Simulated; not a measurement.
Crystal: Bi2TeSe2 (Skippenite).

```
Bi Te Se
1.0
     2.09150    1.20753    9.71233
    -2.09150    1.20753    9.71233
     0.00000   -2.41506    9.71233
Bi Te Se
2 1 2
Cartesian
  0.0000 0.0000 17.5387
  0.0000 0.0000 11.5983
  0.0000 0.0000 0.0000
  0.0000 0.0000 22.9716
  0.0000 0.0000 6.1654
```

* Program: an electronic-structure code
* Task: single point
* Functional: PBE
* Potentials or basis: all-electron LAPW, scalar-relativistic
* Cutoff: 210 eV (chosen from the basis error)
* Basis error allowed: 0.001 eV/atom
* k mesh: 7 × 7 × 7
* Occupations: fermi-dirac, width 0.05 eV
* Spin: no spin polarisation

On this cell: pressure 4.7 GPa; largest force 1.854 eV/Å; band gap on the k mesh 0.49 eV, direct.

The same run follows on a disturbed copy (atoms moved at random, drawn with an rms of 0.05 Å):

```
Bi Te Se
1.0
     2.09150    1.20753    9.71233
    -2.09150    1.20753    9.71233
     0.00000   -2.41506    9.71233
Bi Te Se
2 1 2
Direct
  0.60885 0.58687 0.61033
  0.39785 0.39883 0.39686
  0.00654 0.99197 0.00597
  0.79239 0.78605 0.78271
  0.23706 0.21077 0.19143
```

Problem. What does the disturbed cell give?

Solution. The energy moves by +2.8 meV/atom; pressure 5.5 GPa; largest force 1.888 eV/Å; band gap on the k mesh 0.54 eV, direct.

Forces in eV/Å, atoms in the order of the input:
```
Bi  -0.027  0.226 -1.476
Bi   0.096 -0.094  1.883
Te  -0.040  0.196 -0.396
Se   0.009  0.008 -0.232
Se  -0.037 -0.335  0.221
```

Stress tensor (GPa, compression positive):
```
 5.03 -0.26  0.39
-0.26  5.38  0.55
 0.39  0.55  6.00
```

Caveats: spin-orbit coupling is left out, which as a rule narrows the gap of such compounds by several tenths of an eV; an odd mesh through Γ misses points on the zone boundary, where band edges often lie; forces of over 1 eV/Å show positions far from the minimum, so gaps and moduli don't describe the material at rest (some runs).

Timing: of two timed runs behind this (PBE single point; inputs of 5 atoms), the shorter took 40 s of wall time and the longer 4.9 min, on 4 threads of Arm Neoverse V1. Launch command: `dft run input.yaml --threads 4 --pin off --max-ram 12288MiB --backend cpu --events-out ev --progress --plain --runs-dir out`. The hosts were shared, so the times are rough. The program was a development build.
